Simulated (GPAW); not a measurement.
Runs of GPAW 26.7.0 on MoS2. It takes space group P6_3/mmc (No. 194, hexagonal). Conventional cell: a = 3.169 Å, b = 3.169 Å, c = 12.324 Å, α = 90.00°, β = 90.00°, γ = 120.00°. Mo (site symmetry -6m2) is surrounded by 6 S at 2.41 Å. Around S (site symmetry 3m) lie 3 Mo at 2.41 Å. 

```csv
task,level,potentials or basis,U,cell,k mesh,band path,band points,data set,optimizer,fmax,gap on the mesh (eV),pressure (GPa),largest force (eV/Å)
band structure,LDA,"the program's PAW data sets (release 1.2.1) made for this functional, newer versions, pw",-,as given,6 × 6 × 2,"GMKGALHA,LM,KH",100,S v3,-,-,0.81,-6.1,0.53
relaxation of cell and atoms,PBE+D4,"GPAW PAW data sets (gpaw-data 1.2.1), pw",-,relaxed,6 × 6 × 2,-,-,-,LBFGS,0.05 eV/Å,0.87,0.0,0.02
band structure,PBE+U,"GPAW PAW data sets (gpaw-data 1.2.1), pw",Mo d U = 3.5 eV,as given,6 × 6 × 2,"GMKGALHA,LM,KH",60,-,-,-,0.96,2.5,(a)
single point,TB-mBJ,"GPAW PAW data sets for LDA (gpaw-data 1.2.1), pw",-,as given,6 × 6 × 2,-,-,-,-,-,(c),-,-
single point,PBE,"GPAW PAW data sets (gpaw-data 1.2.1), pw",-,as given,10 × 10 × 3,-,-,-,-,-,0.92,(d),(b)
```

Alike in all rows: no spin polarisation; cutoff (eV) 600; smearing fermi-dirac 0.05 eV.

Problem. Fill in the values left out.

Solution. (a) 0.01; (b) 0.06; (c) 1.12; (d) 1.9.

Caveats: this functional lacks dispersion, which binds the layers, so the pressure and a relaxed spacing across them are unreliable (some runs); the real-space grid changes only in steps as the cell moves (some runs); a model potential gives levels but no total energy (some runs); the PAW data sets were made with another functional, which shifts forces and pressure a little (some runs); an odd mesh through Γ misses points on the zone boundary, where band edges often lie (some runs).

A k mesh can miss the band edges, and the runs leave out spin-orbit coupling on Mo.

Not every run made on this cell is shown here.

Wall time of the runs with 6 atoms in the input: PBE single point, 2.3 min; PBE+U band structure, 3.9 min; LDA band structure, 4.6 min; TB-mBJ single point, 4.9 min; PBE+D4 cell relaxation, 8.1 min. They ran on one thread of Arm Neoverse V1 or Arm Neoverse V2. The times give a sense of scale, and aren't a controlled comparison. The hosts were shared, so the times are rough.
